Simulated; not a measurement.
**TiMo: the effect of functional**

Crystal: TiMo.

```
CELL_PARAMETERS angstrom
1.57203 -2.32852 0.00000
1.57203 2.32852 0.00000
0.00000 0.00000 4.19327
ATOMIC_POSITIONS crystal
Mo 0.00000 0.00000 0.00000
Ti 0.50000 0.50000 0.50000
```

The cell comes from a database or a generator and needn't be the stable form of this composition.

The cell isn't the ideal one: volume scaled by 0.96.

Alike in all runs:

| Quantity | Value |
| --- | --- |
| Program | unnamed code |
| Task | single point |
| Potentials or basis | all-electron LAPW, scalar-relativistic |
| Basis error allowed | 0.001 eV/atom |
| k mesh | 10 × 10 × 6 |
| Occupations | fermi-dirac, width 0.05 eV |
| Spin | no spin polarisation |

Question: One run gave: pressure 5.8 GPa. Which functional did it use?
A. LDA
B. r2SCAN
C. PBEsol

Answer: B.

```csv
functional,cutoff,pressure (GPa)
LDA,269 eV (chosen from the basis error),-4.6
PBEsol,270 eV (chosen from the basis error),0.6
r2SCAN,270 eV (chosen from the basis error),5.8
```

Runs at the PBE level aren't shown here.

Wall-clock times with 2 atoms in the input: PBEsol single point, 18 s; LDA single point, 19 s; r2SCAN single point, 21 s. They ran on one thread of Intel Xeon Platinum 8488C (Sapphire Rapids). This isn't a like-for-like benchmark. The hosts were shared, and the program was a development build.
